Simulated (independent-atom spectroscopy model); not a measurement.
**Photoelectron survey of Cs₂KInCl₆**

Material: Cs₂KInCl₆, density 3.026 g/cm³ (from a DFT-relaxed cell). Simulated without chemical shifts from Dirac-Slater cross sections, dipole angular factors and TPP-2M paths; analyser transmission is flat. The TPP-2M gap parameter is set to 0, which shortens the paths if the solid is an insulator. Listed are full shells bound by more than 14 eV, with kinetic energy above 150 eV and area above 1 % of the strongest (a doublet is listed only if both partners pass the cuts on binding and kinetic energy, and then whole if its stronger partner passes 1 %); Auger lines and the 2s levels of N, O and F are left out, and shallow levels are bands in real solids.

Conditions: photon energy 1486.7 eV, 54.7° between source and analyser.

```csv
binding energy (eV),assignment,relative intensity
16.9,In 4d5/2,4.7
17.7,In 4d3/2,3.3
18.0,Cl 3s,3.9
18.3,K 3p,1.3
22.7,Cs 5s,1.3
34.8,K 3s,1.0
73.5,In 4p,8.4
77.5,Cs 4d5/2,21.3
79.8,Cs 4d3/2,14.8
122.9,In 4s,2.5
161.3,Cs 4p3/2,16.7
172.4,Cs 4p1/2,8.2
200.0,Cl 2p3/2,28.8
202.0,Cl 2p1/2,14.7
232.3,Cs 4s,6.7
270.0,Cl 2s,31.3
294.6,K 2p3/2,7.9
297.3,K 2p1/2,4.0
378.6,K 2s,6.6
443.9,In 3d5/2,35.5
451.4,In 3d3/2,24.4
665.3,In 3p3/2,20.4
703.2,In 3p1/2,9.7
726.6,Cs 3d5/2,100.0
740.5,Cs 3d3/2,68.2
827.2,In 3s,6.2
1003.0,Cs 3p3/2,35.6
1071.0,Cs 3p1/2,14.9
1211.0,Cs 3s,7.9
```
